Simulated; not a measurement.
# As2Ru (Anduoite) (Pnnm): notebook

Aim: see how the results for As2Ru (Anduoite) move with the level of theory and the settings. Levels: LDA, r2SCAN. Tasks: band structure.

Everything below comes from runs of the program. Logs are shortened: lines on timing, memory, paths and dates and some standing lists are left out, and cuts for length are marked.

## Step 1: The crystal as given

It takes space group Pnnm (No. 58, orthorhombic). The conventional cell has a = 5.428 Å, b = 6.183 Å, c = 2.969 Å, α = 90.00°, β = 90.00°, γ = 90.00°. Around Ru (site symmetry 2/m) lie 6 As at 2.45 to 2.47 Å. Around As (site symmetry m) lie 3 Ru at 2.45 to 2.47 Å and 1 As at 2.48 Å.

## Step 2: Band structure, LDA

input.yaml reads:

```yaml
crystal:
  lattice:
    - [5.4279, 0.0, 0.0]
    - [0.0, 6.1834, 0.0]
    - [0.0, 0.0, 2.9685]
  atoms:
    - { symbol: Ru, position: [0.5, 0.5, 0.5] }
    - { symbol: Ru, position: [0.0, 0.0, 0.0] }
    - { symbol: As, position: [0.33, 0.8666, 0.5] }
    - { symbol: As, position: [0.67, 0.1334, 0.5] }
    - { symbol: As, position: [0.83, 0.6334, 0.0] }
    - { symbol: As, position: [0.17, 0.3666, 0.0] }
hamiltonian:
  xc: lda
  pseudopotentials: { kind: paw }
kpoints:
  mp_grid: { grid: [5, 5, 9] }
  band_path:
    path:
      - [[0.0, 0.0, 0.0], [0.0, 0.0, 0.5], [0.5, 0.0, 0.5], [0.5, 0.0, 0.0], [0.0, 0.0, 0.0], [0.0, 0.5, 0.0], [0.0, 0.5, 0.5], [0.5, 0.5, 0.5], [0.5, 0.5, 0.0], [0.0, 0.5, 0.0]]
      - [[0.5, 0.0, 0.0], [0.5, 0.5, 0.0]]
      - [[0.0, 0.5, 0.5], [0.0, 0.0, 0.5]]
      - [[0.5, 0.0, 0.5], [0.5, 0.5, 0.5]]
    npoints: 14
scf:
  occupations: { method: fermi_dirac, width: 0.05 }
  n_extra_bands: 15
output:
  forces: true
  stress: true
  eigenvalues: true
  fatbands: true
```

Potentials or basis: built-in PAW.

Launch:

```sh
$ dft run input.yaml --threads 2 --pin off --max-ram 5632MiB --backend cpu --events-out ev --progress --plain --runs-dir out
```

Standard output:

```text
Warning: RAYON_NUM_THREADS=2 ignored (pool sized by the plan → 2); use --threads N
scf.n_extra_bands = 15 over 46 filled bands (N_el = 92.0): the run solves 61 bands
Engine: dft, x86_64-unknown-linux-gnu
Pseudopotentials: kind: paw
Pseudopotential: Ru, paw, valence charge 16, recommended cutoff 420 eV (normal), Ru.paw
Pseudopotential: As, paw, valence charge 15, recommended cutoff 420 eV (normal), As.paw
Functional definition: SPW92
  exchange = slater_x
  correlation = pw_c
Crystal: 6 atoms, lattice volume = 99.631 Å³
Basis set: ecut = 420 eV, 1963 PW (Γ)
Bands: 61, of which v1, the nominal top of the filled ones, is band 46 counted from 1 (45 counted from 0)
Symmetry: 8 space group operations
Space group: Pnnm (ITA 58), of the structure as read, at distance tolerance 4.6e-5 Å
k-points: 45 of 225
Non-local potential: Ru, projectors of the file, l = 0: 3, l = 1: 2, l = 2: 2, l = 3: 1
Non-local potential: As, projectors of the file, l = 0: 2, l = 1: 2, l = 2: 3, l = 3: 1
PAW form: soft (Blöchl's): semilocal exchange-correlation on the pseudo side does not see the compensation charge
PAW frozen core: Ru, regenerated for the run's functional, and the local potential with it (the file was generated under x = pbe(κ = 0.804, μ = 0.2195149727645171), c = pbe(β = 0.06672455060314922))
PAW frozen core: As, regenerated for the run's functional, and the local potential with it (the file was generated under x = pbe(κ = 0.804, μ = 0.2195149727645171), c = pbe(β = 0.06672455060314922))
PAW one-centre angular grid: Ru, 590 points (default); XC on 64 Gauss nodes
PAW one-centre angular grid: As, 590 points (default); XC on 64 Gauss nodes
Initial density: superposition of atomic densities (neutral atoms: chi_scale 0, normalization atom), corrected by the library's trained network
Initial wavefunctions: pseudopotential atomic-orbital guess
Functional: x = slater, c = lda
SCF iter   1: F=—  HF=-30613.829398 eV  |F-HF|=—  |Δ(HF+E_count)|=         —  Δρ=6.50e-3  dr2=3.46e-2  ethr=1.77e-3  ⟨swp⟩=5.8  Hψ=10012  notcnv=0  defer=28
preconditioner: auto → Resta (q_TF=auto, 2.692 Å⁻¹)  ε∞=5.4  [insulator: Δε(μ)=0.532 eV  Ē_g=10.630 eV  σ=0.050 eV  W_gap=0.99  n_scr=38 (ndim 8)  ℏωp=22.3 eV  f_vac=0.000  D(μ)=0.01/eV (n_scr^D=0)  ε∞_Penn≈5.4]
SCF iter   2: F=—  HF=-30613.824592 eV  |F-HF|=—  |Δ(HF+E_count)|=   4.81e-3  Δρ=3.34e-3  dr2=9.61e-3  ethr=3.76e-5  ⟨swp⟩=1.7  Hψ=3320  notcnv=0  defer=132
SCF iter   3: F=—  HF=-30613.822412 eV  |F-HF|=—  |Δ(HF+E_count)|=   2.18e-3  Δρ=4.38e-4  dr2=1.76e-4  ethr=1.04e-5  ⟨swp⟩=2.0  Hψ=3209  notcnv=0  defer=132
SCF iter   4: F=—  HF=-30613.822249 eV  |F-HF|=—  |Δ(HF+E_count)|=   1.63e-4  Δρ=1.91e-4  dr2=4.19e-5  ethr=1.92e-7  ⟨swp⟩=2.0  Hψ=3824  notcnv=0  defer=132
SCF iter   5: F=—  HF=-30613.822228 eV  |F-HF|=—  |Δ(HF+E_count)|=   2.03e-5  Δρ=4.89e-5  dr2=2.13e-6  ethr=4.55e-8  ⟨swp⟩=2.0  Hψ=4121  notcnv=0  defer=132
SCF iter   6: F=-30613.822228 eV  HF=-30613.822228 eV  |F-HF|=7.13e-10  |Δ(HF+E_count)|=   3.57e-7  Δρ=7.59e-6  dr2=4.57e-8  ethr=1.09e-10  ⟨swp⟩=7.6  Hψ=14132  notcnv=0
SCF 1 converged in 6 iterations: F = -30613.822228 eV  dr2 = 4.57e-8
NSCF: frozen V_eff on 172 k-points
SCF converged after 6 iterations
Free energy (F): -30613.822228 eV
Harris-Foulkes:  -30613.822228 eV  (|F-HF|=7.13e-10)
Internal energy: -30613.822037 eV  (E = F + TS)
E sigma→0 (E₀):  -30613.822132 eV
Entropy (-TS):   -0.000191 eV (-0.032 meV/atom)
Fermi energy:    15.161528 eV
--- Per-component energies (eV) ---
  E_band       = -998.359697
  E_kinetic    = 1451.072972
  E_local      = -8920.650363  (includes V_loc(G=0)·N_el)
  E_nonlocal   = -1958.990894
  E_hartree    = 4390.084571
  E_xc         = -698.570971
  E_vxc        = -801.041330  (∫ρ·V_xc dr)
  E_paw        = -13701.974518  (= ΣΔE_a)
  E_vpaw       = 451.080706  (= ΣTr[D̂ρ^β])
  E_aug_tail   = -0.000451  (compensation charges beyond the density's cutoff)
  E_ewald      = -11184.236673
  E_core_change = 9.444290  (= ΣΔE_core)
  E_smearing   = -0.000191  (= −TS)
  E_closure    = 0.000000  (closes the sum)
  Σ components = -30613.822228   (vs F -30613.822228, Δ=0.00e0)
--- Forces (eV/Å), atoms counted from 1 ---
  atom   1  Ru     0.00000000     0.00000000     0.00000000
  atom   2  Ru     0.00000000    -0.00000000     0.00000000
  atom   3  As    -0.12770449    -0.16314255     0.00000000
  atom   4  As     0.12770449     0.16314255     0.00000000
  atom   5  As    -0.12770449     0.16314255     0.00000000
  atom   6  As     0.12770449    -0.16314255     0.00000000
  max |Σ_I F_I| component: 2.78e-17 eV/Å
--- Stress (GPa, compression-positive) ---
       -3.924726       0.000000       0.000000
        0.000000      -4.798914       0.000000
        0.000000       0.000000      -3.016648
  P = ⅓ Tr σ = -3.9134 GPa (-39.134 kbar)
--- Band table (eV; the first three rows and the last of 45) ---
  k-point 0: bands = ["-57.0646", "-57.0642", "-27.2716", "-27.2715", "-27.1603", "-27.1592", "-26.9880", "-26.9877", "-20.6083", "-20.6063", "-20.5629", "-20.5585", "-20.5465", "-20.5458", "-20.5315", "-20.5282", "-20.4885", "-20.4856", "-20.4806", "-20.4803", "-20.4751", "-20.4724", "-20.4701", "-20.4698", "-20.4430", "-20.4378", "-20.4152", "-20.4131", "1.0107", "2.8372", "4.4905", "4.9253", "8.7740", "9.6480", "10.4900", "11.3902", "11.4338", "12.1717", "12.3503", "12.9577", "13.2279", "13.2336", "13.8848", "14.3997", "14.5567", "14.6829", "17.0385", "17.6043", "18.7222", "18.7505", "19.2551", "21.1405", "21.2217", "21.6293", "21.8745", "23.6410", "24.2088", "25.2805", "25.7322", "26.1660", "26.1678"]
  k-point 1: bands = ["-57.0626", "-57.0622", "-27.2687", "-27.2687", "-27.1862", "-27.1852", "-26.9855", "-26.9853", "-20.6049", "-20.6029", "-20.5645", "-20.5603", "-20.5420", "-20.5413", "-20.5318", "-20.5289", "-20.4889", "-20.4865", "-20.4825", "-20.4821", "-20.4733", "-20.4724", "-20.4700", "-20.4683", "-20.4424", "-20.4376", "-20.4152", "-20.4134", "1.2029", "2.9984", "4.6124", "5.0229", "8.9838", "9.8791", "10.7046", "11.1292", "11.5802", "11.9229", "12.2738", "12.9541", "13.4246", "13.4356", "13.8539", "14.2413", "14.2807", "14.4898", "16.0754", "17.5519", "17.6586", "18.7508", "19.5541", "20.4301", "20.4648", "21.3197", "21.6128", "23.8625", "25.1301", "26.1765", "26.2043", "26.7274", "27.0548"]
  k-point 2: bands = ["-57.0574", "-57.0571", "-27.2615", "-27.2614", "-27.2514", "-27.2505", "-26.9793", "-26.9791", "-20.5964", "-20.5947", "-20.5684", "-20.5649", "-20.5329", "-20.5310", "-20.5305", "-20.5301", "-20.4898", "-20.4884", "-20.4871", "-20.4867", "-20.4724", "-20.4700", "-20.4686", "-20.4646", "-20.4410", "-20.4370", "-20.4151", "-20.4139", "1.7627", "3.4465", "4.9512", "5.2862", "9.5527", "10.5452", "10.6265", "11.1445", "11.4936", "11.5337", "12.0702", "12.6213", "13.1424", "13.6509", "13.7469", "14.0071", "14.0531", "14.1611", "15.3907", "16.0364", "17.5549", "18.1889", "18.4568", "19.6726", "20.3009", "21.0339", "22.2238", "22.7479", "25.0494", "25.2414", "25.7312", "25.9575", "26.1681"]
  k-point 44: bands = ["-57.0476", "-57.0476", "-27.3721", "-27.3721", "-27.2478", "-27.2478", "-26.9675", "-26.9675", "-20.5813", "-20.5812", "-20.5714", "-20.5713", "-20.5389", "-20.5388", "-20.5104", "-20.5103", "-20.4974", "-20.4972", "-20.4874", "-20.4872", "-20.4727", "-20.4726", "-20.4560", "-20.4557", "-20.4361", "-20.4359", "-20.4169", "-20.4168", "3.8736", "3.9317", "5.9600", "6.0264", "9.2567", "9.3081", "10.0296", "10.1640", "11.1586", "11.4382", "11.7853", "12.1632", "12.9131", "13.2542", "13.5342", "13.5548", "14.6612", "14.7148", "16.0809", "16.2151", "17.6992", "17.7929", "18.5236", "18.9605", "19.8689", "20.5596", "21.3259", "21.7434", "22.3614", "22.6350", "23.6964", "23.9436", "24.9660"]
```

Run time: 23 s. Hardware: 2 threads of Intel Xeon Platinum 8488C (Sapphire Rapids), shared host; peak memory 0.76 GiB.

Results:

```
Free energy             : -30613.8222 eV
Pressure                : -3.9 GPa
Largest force           : 0.207 eV/Å
Band gap on the k mesh  : 0.53 eV, indirect (least direct gap 0.84 eV)
Band gap along the path : 0.43 eV, indirect (least direct gap 1.10 eV)
```

Forces on the atoms (eV/Å):
```
Ru   0.000  0.000  0.000
Ru   0.000  0.000  0.000
As  -0.128 -0.163  0.000
As   0.128  0.163  0.000
As  -0.128  0.163  0.000
As   0.128 -0.163  0.000
```

Stress tensor (GPa, compression positive):
```
-3.92  0.00  0.00
 0.00 -4.80  0.00
 0.00  0.00 -3.02
```

Levels at the corners of the path, in eV from the valence-band top:
```tsv
point	band 42	band 43	band 44	band 45	band 46	band 47	band 48	band 49	band 50	band 51
Γ	-1.71	-1.06	-0.54	-0.39	-0.26	2.10	2.66	3.78	3.81	4.31
X	-2.44	-1.11	-1.11	-0.59	-0.59	1.11	1.11	2.67	2.67	3.33
S	-1.74	-1.66	-1.66	-0.98	-0.98	1.73	1.73	2.76	2.76	3.98
Y	-1.64	-0.84	-0.84	-0.43	-0.43	3.47	3.47	4.20	4.20	4.38
Γ	-1.71	-1.06	-0.54	-0.39	-0.26	2.10	2.66	3.78	3.81	4.31
Z	-1.67	-0.49	-0.49	-0.38	-0.38	2.95	2.95	3.26	3.26	3.28
U	-2.22	-1.63	-1.63	-0.05	-0.05	1.14	1.14	1.30	1.30	3.80
R	-1.75	-1.42	-1.42	-0.09	-0.09	1.24	1.24	2.88	2.88	3.91
T	-1.88	-0.62	-0.62	-0.32	-0.32	1.96	1.96	4.35	4.35	5.04
Z	-1.67	-0.49	-0.49	-0.38	-0.38	2.95	2.95	3.26	3.26	3.28
Y	-1.64	-0.84	-0.84	-0.43	-0.43	3.47	3.47	4.20	4.20	4.38
T	-1.88	-0.62	-0.62	-0.32	-0.32	1.96	1.96	4.35	4.35	5.04
U	-2.22	-1.63	-1.63	-0.05	-0.05	1.14	1.14	1.30	1.30	3.80
X	-2.44	-1.11	-1.11	-0.59	-0.59	1.11	1.11	2.67	2.67	3.33
S	-1.74	-1.66	-1.66	-0.98	-0.98	1.73	1.73	2.76	2.76	3.98
R	-1.75	-1.42	-1.42	-0.09	-0.09	1.24	1.24	2.88	2.88	3.91
```

Caveat: the k mesh misses the band edges, so the gap on the mesh is wider than the one along the path; the PAW data sets come from PBE, with cores solved anew for the run's functional, which leaves a small shift of forces and pressure. LDA gaps usually lie below the measured ones, often by a third to a half.

## Step 3: Band structure, r2SCAN

input.yaml: that of step 2 with these lines changed.

```diff
@@ -13,3 +13,3 @@
 hamiltonian:
-  xc: lda
+  xc: r2scan
   pseudopotentials: { kind: paw }
@@ -31,2 +31,2 @@
   eigenvalues: true
-  fatbands: true
+  fatbands: false
```

Potentials or basis: built-in PAW.

Launch:

```sh
$ dft run input.yaml --threads 2 --pin off --max-ram 5632MiB --backend cpu --events-out ev --progress --plain --runs-dir out
```

Run time: 29 s. Hardware: 2 threads of Intel Xeon Platinum 8488C (Sapphire Rapids), shared host; peak memory 1 GiB.

It converged, with:

```yaml
Free_energy: -31242.4306 eV
Pressure: 2.3 GPa
Largest_force: 0.016 eV/Å
Band_gap_on_the_k_mesh: 0.71 eV, indirect (least direct gap 1.02 eV)
Band_gap_along_the_path: 0.59 eV, indirect (least direct gap 1.38 eV)
```

Forces in eV/Å, atoms in the order of the input:
```
Ru   0.000  0.000  0.000
Ru   0.000  0.000  0.000
As  -0.016 -0.001  0.000
As   0.016  0.001  0.000
As  -0.016  0.001  0.000
As   0.016 -0.001  0.000
```

Stress tensor (GPa, compression positive):
```
1.92 0.00 0.00
0.00 1.85 0.00
0.00 0.00 3.24
```

Levels at the corners of the path, in eV from the valence-band top:
| point | band 44 | band 45 | band 46 | band 47 | band 48 | band 49 |
| --- | --- | --- | --- | --- | --- | --- |
| Γ | -0.50 | -0.46 | -0.34 | 2.28 | 2.96 | 4.05 |
| X | -1.18 | -0.62 | -0.62 | 1.32 | 1.32 | 3.02 |
| S | -1.71 | -1.01 | -1.01 | 1.98 | 1.98 | 3.03 |
| Y | -0.89 | -0.51 | -0.51 | 3.83 | 3.83 | 4.49 |
| Γ | -0.50 | -0.46 | -0.34 | 2.28 | 2.96 | 4.05 |
| Z | -0.58 | -0.40 | -0.40 | 3.29 | 3.29 | 3.50 |
| U | -1.68 | -0.07 | -0.07 | 1.40 | 1.40 | 1.57 |
| R | -1.46 | -0.11 | -0.11 | 1.49 | 1.49 | 3.22 |
| T | -0.64 | -0.39 | -0.39 | 2.30 | 2.30 | 4.68 |
| Z | -0.58 | -0.40 | -0.40 | 3.29 | 3.29 | 3.50 |
| Y | -0.89 | -0.51 | -0.51 | 3.83 | 3.83 | 4.49 |
| T | -0.64 | -0.39 | -0.39 | 2.30 | 2.30 | 4.68 |
| U | -1.68 | -0.07 | -0.07 | 1.40 | 1.40 | 1.57 |
| X | -1.18 | -0.62 | -0.62 | 1.32 | 1.32 | 3.02 |
| S | -1.71 | -1.01 | -1.01 | 1.98 | 1.98 | 3.03 |
| R | -1.46 | -0.11 | -0.11 | 1.49 | 1.49 | 3.22 |

Caveat: the k mesh misses the band edges, so the gap on the mesh is wider than the one along the path; the PAW data sets come from PBE, with cores solved anew for the run's functional, which leaves a small shift of forces and pressure.
